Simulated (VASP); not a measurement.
# CsBr, relaxation of the cell: which settings are enough?

CsBr, P1 (no. 1), 2 atoms in the cell. PBE, relaxation of the cell; PAW potentials Cs_sv, Br (PBE set). VASP 6.6.1.

Wanted: cell lengths a, b, c within 0.2 %; volume within 0.4 %.

Cell lengths a, b, c: deviations are given in % of the longest one.

The series start from Relaxations run in a row: 2; Cutoff ENCUT (eV): 300; Force threshold EDIFFG (eV/Å): -0.01; Relaxation method: conjugate gradient, POTIM 0.5; Precision mode: Accurate. Each series keeps the choices made before it, and each single choice may use up half of a tolerance. Times cover all steps of a run.

## Relaxations run in a row

| Relaxations run in a row | Cell lengths a, b, c, largest deviation against the largest value | Volume (Å³/atom) | Time (s) |
|---|---|---|---|
| 1 | 0 % | 42.31 | 45 |
| 2 | 0 % | 42.31 | 58 |
| 3 (reference) | 0 % | 42.31 | 63 |

Chosen: 1, the loosest value from which every tighter one stays within half of the tolerance.

## Cutoff ENCUT (eV)

| Cutoff ENCUT (eV) | Cell lengths a, b, c, largest deviation against the largest value | Volume (Å³/atom) | Time (s) |
|---|---|---|---|
| 200 | 1.8 % | 40.27 | 33 |
| 250 | 0.23 % | 42.11 | 26 |
| 300 | 0.064 % | 42.31 | 45 |
| 350 | 0.073 % | 42.3 | 46 |
| 400 | 0.041 % | 42.34 | 61 |
| 450 (reference) | 0 % | 42.39 | 45 |

Chosen: 400.

The chosen value ran slower here than the next tighter one.

## Force threshold EDIFFG (eV/Å)

| Force threshold EDIFFG (eV/Å) | Cell lengths a, b, c, largest deviation against the largest value | Volume (Å³/atom) |
|---|---|---|
| -0.05 | 0.21 % | 42.38 |
| -0.02 | 0.33 % | 42.33 |
| -0.01 | 0.11 % | 42.34 |
| -0.005 | 0.032 % | 42.32 |
| -0.002 (reference) | 0 % | 42.33 |

Chosen: -0.005.

## Relaxation method

| Relaxation method | Cell lengths a, b, c, largest deviation against the largest value | Volume (Å³/atom) | Time (s) |
|---|---|---|---|
| conjugate gradient, POTIM 0.5 | 0 % | 42.32 | 68 |
| conjugate gradient, POTIM 0.2 | 0.003 % | 42.33 | 82 |
| conjugate gradient, POTIM 1.0 | 0.015 % | 42.31 | 52 |
| quasi-Newton, POTIM 0.5 | 0.023 % | 42.33 | 56 |
| quasi-Newton, POTIM 0.5, at least 5 electronic steps | 0.02 % | 42.33 | 57 |
| velocity quench, POTIM 0.1 | 0.053 % | 42.36 | 69 |

Chosen: conjugate gradient, POTIM 0.5; no other choice that stays within half of the tolerance saves 30 % of the time.

## Precision mode

| Precision mode | Cell lengths a, b, c, largest deviation against the largest value | Volume (Å³/atom) | Time (s) |
|---|---|---|---|
| Accurate | 0 % | 42.32 | 68 |
| Normal | 0.0034 % | 42.32 | 39 |
| High | 0.0032 % | 42.32 | 48 |

Chosen: Normal, the fastest of those that stay within half of the tolerance.

## All choices together

| Input | Cell lengths a, b, c, largest deviation against the largest value | Volume (Å³/atom) | Time (s) |
|---|---|---|---|
| the program's own cutoff and thresholds (naive) | 1.2 % | 40.88 | 12 |
| chosen settings | 0.069 % | 42.32 | 39 |
| reference settings throughout | 0 % | 42.38 | 103 |

The tolerance is met.

Values of the reference run: Cell lengths a, b, c: 4.393, 4.393, 4.393 Å.

## The input

INCAR.step1:
```
SYSTEM = CsBr
PREC = Normal ; ENCUT = 400
EDIFF = 1E-7 ; ISMEAR = 0
SIGMA = 0.05 ; LREAL = .FALSE.
LASPH = .TRUE. ; NELM = 100
ALGO = Normal ; LWAVE = .FALSE.
LCHARG = .FALSE. ; IBRION = 2
NSW = 80 ; ISIF = 3
EDIFFG = -0.005 ; POTIM = 0.5
ISYM = 0 ; KPAR = 4
```

INCAR.step2, as INCAR.step1 but for:
```
- IBRION = 2
- NSW = 80
- ISIF = 3
- EDIFFG = -0.005
- POTIM = 0.5
+ NSW = 0
+ ISIF = 2
```

KPOINTS:
```
k-points
0
Gamma
  5 5 5
```

POSCAR.step1:
```
CsBr
1.0
    4.4287500000     -0.0127430000     -0.0054650000
   -0.0127430000      4.4583760000      0.0271900000
   -0.0054650000      0.0271900000      4.4297550000
Cs Br
1 1
Direct
    0.0066020000     -0.0003350000     -0.0004640000
    0.4933980000      0.5003350000      0.5004640000
```

POSCAR.step2:
```
CsBr
1.0
    4.3896241627      0.0022079218      0.0005018935
    0.0020907701      4.3925330394     -0.0052693312
    0.0004927321     -0.0054878259      4.3897197367
Cs Br
1 1
Direct
    0.0005093861      0.9998759499      0.9999169053
    0.4994906139      0.5001240501      0.5000830947
```

Commands (each step's output is kept before the next begins):
```
cat potpaw_PBE.64/Cs_sv/POTCAR potpaw_PBE.64/Br/POTCAR > POTCAR
cp INCAR.step1 INCAR
cp POSCAR.step1 POSCAR
mpirun -np 4 vasp_std > vasp.out
# POSCAR: the CONTCAR of the step before
cp INCAR.step2 INCAR
cp POSCAR.step2 POSCAR
mpirun -np 4 vasp_std > vasp.out
```

Limits: the start was distorted on purpose (volume up by 6 %, random strain, atoms moved at random), so the space group given is the start's and not the crystal's.

The chosen input took VASP 6.6.1 39 s on 4 cores (Intel Xeon Platinum 8488C (Sapphire Rapids)), a shared host.

## An input that fails: cell relaxed at a low cutoff (with PREC = Low)

It runs to its end, but against the unchanged starting input it is off by 2.3 % in the cell lengths a, b, c, 6.4 % in the volume.

Changes against the starting input:
```
(all steps)
- PREC = Accurate
- ENCUT = 300
+ PREC = Low
+ ENCUT = 200
(POSCAR.step3)
-    4.3929029468      0.0030126134      0.0002496737
-    0.0029063630      4.3851739036     -0.0078427216
-    0.0002421803     -0.0080382068      4.3928779274
+    4.2933457201     -0.0024769988     -0.0006989663
+   -0.0025304326      4.2988674006      0.0051112363
+   -0.0007066765      0.0050202114      4.2932331609
-    0.0015962267      0.9997864780      0.9998262711
-    0.4984037733      0.5002135220      0.5001737289
+    0.0001544146      0.9999327589      0.9999549489
+    0.4998455854      0.5000672411      0.5000450511
```
